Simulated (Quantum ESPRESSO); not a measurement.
**GdZn under changes of volume**

One of the cells (23.680 Å³/atom); the others are scaled copies at fixed shape and fractional positions:

```
Gd Zn
1.0
     3.61800    0.00000    0.00000
     0.00000    3.61800    0.00000
     0.00000    0.00000    3.61800
Gd Zn
1 1
Direct
  0.00000 0.00000 0.00000
  0.50000 0.50000 0.50000
```

```yaml
Program: Quantum ESPRESSO 7.5
Functional: PBEsol
Potentials_or_basis: SSSP 1.3 efficiency PBE
Cutoff: 748 eV
Density_cutoff: 5987 eV
k_mesh: 7 × 7 × 7
Occupations: fermi-dirac, width 0.05 eV
Spin: collinear spin, ferromagnetic start
Starting_moments: "[7.0, 0.0] μB"
```

```csv
volume (Å³/atom),energy over the lowest point (meV/atom),pressure (GPa),moment (μB per cell)
22.259,0.00,-0.6,7.44
22.732,3.34,-1.8,7.45
23.206,10.15,-2.9,7.45
23.680,20.01,-3.9,7.46
24.153,32.61,-4.7,7.46
24.627,47.65,-5.5,7.46
25.100,?,?,?
```

Question: What does the run at 25.100 Å³/atom give?

Answer: Energy over the lowest point 64.85 meV/atom; pressure -6.2 GPa; moment 7.46 μB per cell.

Worked out: A Birch-Murnaghan fit of order 3 (a polynomial in V^(-2/3)) to the other rows has its minimum at 22.08 Å³/atom, just outside them, with B0 = V·E''(V) = 64 GPa and B' = 4.4. It gives 64.83 meV/atom at 25.100 Å³/atom, against the run's 64.85, and -dE/dV = -6.2 GPa, against -6.2. A straight line through the other rows of the moment, of slope 0.00845 μB per Å³/atom, extrapolates to 7.47 μB, against the run's 7.46.

Energies are extrapolated to zero smearing.

Caveats: the potentials were made for another functional, which shifts forces and pressure; without U or exact exchange the f levels are misplaced, which can shift volumes.

Timing: 7 timed runs behind this (PBEsol single point; inputs of 2 atoms) took 48 to 60 s of wall time each (median 55 s), on 2 MPI ranks of Arm Neoverse V2. Launch command: `OMP_NUM_THREADS=1 mpirun -n 2 pw.x -nk 2 -in pw.in > pw.out`. The hosts were shared with other jobs.
